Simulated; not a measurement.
**KRbTi4P6O24: O-17 NMR of the central transition**

Cell: a computed structure from the Materials Project (it need not be an observed phase).

Space group R-3:H (No. 148); a = 8.4552, c = 23.6106 Å, γ = 120.00°.

| site | Wyckoff | site symmetry | x | y | z |
| --- | --- | --- | --- | --- | --- |
| K | 3a | -3. | 0.0000 | 0.0000 | 0.0000 |
| Rb | 3b | -3. | 0.0000 | 0.0000 | 0.5000 |
| Ti3 | 6c | 3. | 0.0000 | 0.0000 | 0.6503 |
| Ti4 | 6c | 3. | 0.0000 | 0.0000 | 0.1502 |
| P | 18f | 1 | 0.0521 | 0.3857 | 0.4166 |
| O13 | 18f | 1 | 0.5439 | 0.7255 | 0.4682 |
| O16 | 18f | 1 | 0.8487 | 0.0592 | 0.3016 |
| O25 | 18f | 1 | 0.8005 | 0.8312 | 0.3997 |
| O28 | 18f | 1 | 0.3638 | 0.4983 | 0.5669 |

One atom of each set is listed; the run and its k-mesh use a cell of 36 atoms with edges of 9.26, 9.26, 9.26 Å.

The numbers come from a DFT calculation (r2SCAN, plane waves and PAW, scalar-relativistic, 500 eV cutoff, Γ-centred 3×3×3 k-points, Fermi–Dirac smearing 0.02 eV).

O-17 has I = 5/2 and Q = -25.58 mb (Pyykkö 2018); at 18.8 T its Larmor frequency is ν₀ = 108.6 MHz. Only the quadrupole interaction is simulated: positions count from each site's isotropic chemical shift, and J coupling is left out, as are shift anisotropy and dipolar coupling, which fast spinning averages.

Task: What does the O-17 spectrum (fast magic-angle spinning) show for each site?

Result: 

```tsv
site	first shell	C_Q (MHz)	η	P_Q (MHz)	δ_QIS (ppm)	breadth (kHz)
O13	1 P at 1.55 Å, 1 Ti at 1.96 Å, angle 146°	-6.06	0.10	6.07	-18.8	4.50
O16	1 P at 1.54 Å, 1 Ti at 1.95 Å, angle 146°	-6.04	0.11	6.05	-18.6	4.47
O25	1 P at 1.54 Å, 1 Ti at 1.97 Å, angle 158°; also 1 Rb at 2.84 Å	-6.33	0.07	6.33	-20.4	4.86
O28	1 P at 1.54 Å, 1 Ti at 1.97 Å, angle 157°; also 1 K at 2.83 Å	-6.27	0.10	6.28	-20.1	4.80
```

δ_QIS = −(ν_Q²/30ν₀²)[I(I+1) − 3/4](1 + η²/3) × 10⁶ ppm with ν_Q = 3|C_Q|/[2I(2I−1)]; it falls as 1/B₀² in ppm, and the breadth as 1/B₀ in kHz.

At O13, O16, O25 and O28 V_zz points along the shorter of its two bonds, to P (within 7°) in each case.

At this cell the principal stresses reach 5 GPa in size with r2SCAN, which can matter for small gradients. The largest force is 0.4 eV/Å, so the atoms aren't at the calculated equilibrium and relaxing them would move these values.

Cost: the run behind this (36 atoms in its input) needed 2.1 min on one thread of Arm Neoverse V2. The command was `dft run input.yaml --threads 1 --pin off --max-ram 2560MiB --backend cpu --events-out ev --progress --plain --runs-dir out`. The host was shared with other jobs. The program was a development build.
